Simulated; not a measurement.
The system is VSe2.

```
Se V
1.0
     3.35500    0.00000    0.00000
    -1.67750    2.90552    0.00000
     0.00000    0.00000    6.13400
Se V
2 1
Direct
  0.66667 0.33333 0.75000
  0.33333 0.66667 0.25000
  0.00000 0.00000 0.00000
```

| Property | Result |
| --- | --- |
| Program | unnamed code |
| Task | relaxation of cell and atoms |
| Functional | RPBE |
| Dispersion | D4 |
| Potentials or basis | built-in PAW |
| Cutoff | 420 eV (not typed: the program's choice for these potentials) |
| k mesh | 9 × 9 × 5 |
| Occupations | fermi-dirac, width 0.05 eV |
| Spin | collinear spin, ferromagnetic start |
| Starting moments | [0.0, 0.0, 2.0] μB |

At the start: volume 19.93 Å³/atom.

Task: How do energy, volume and symmetry change on relaxing?

Result: It ends after 6 steps and the volume is 18.60 Å³/atom (-6.7 %); space group P-3m1 (No. 164, to 0.05 Å); moment 0.64 μB per cell.

The path:
| step | energy change (eV) | largest force (eV/Å) | volume (Å³) |
| --- | --- | --- | --- |
| 1 | 0.0000 | 0.4253 | 59.79 |
| 2 | -0.0464 | 0.0202 | 56.77 |
| 3 | -0.0489 | 0.0499 | 55.82 |
| 4 | -0.0491 | 0.0146 | 55.82 |
| 5 | -0.0492 | 0.0017 | 55.79 |
| 6 | -0.0483 | 0.0020 | 55.79 |

Final structure:
```cif
data_structure
_symmetry_space_group_name_H-M 'P 1'
_symmetry_Int_Tables_number 1
_cell_length_a 3.3047
_cell_length_b 3.3047
_cell_length_c 5.8992
_cell_angle_alpha 90.000
_cell_angle_beta 90.000
_cell_angle_gamma 120.000
_cell_volume 55.79
loop_
_atom_site_label
_atom_site_type_symbol
_atom_site_fract_x
_atom_site_fract_y
_atom_site_fract_z
_atom_site_occupancy
Se1 Se 0.66667 0.33333 0.73391 1
Se2 Se 0.33333 0.66667 0.26609 1
V1 V 0.00000 0.00000 0.00000 1
```

Caveat: the plane-wave basis is chosen anew once the cell has moved, so the energies of steps on either side of that aren't comparable; the PAW data sets come from PBE, with cores solved anew for the run's functional, which leaves a small shift of forces and pressure.

Cost: the RPBE+D4 cell relaxation behind this (3 atoms in its input) took 28 s of wall time on 2 threads of Intel Xeon Platinum 8488C (Sapphire Rapids), with a peak memory of 0.51 GiB. Launch command: `dft run input.yaml --threads 2 --pin off --max-ram 5632MiB --backend cpu --events-out ev --progress --plain --runs-dir out`. The host was shared, so the time is rough. The program was a development build.
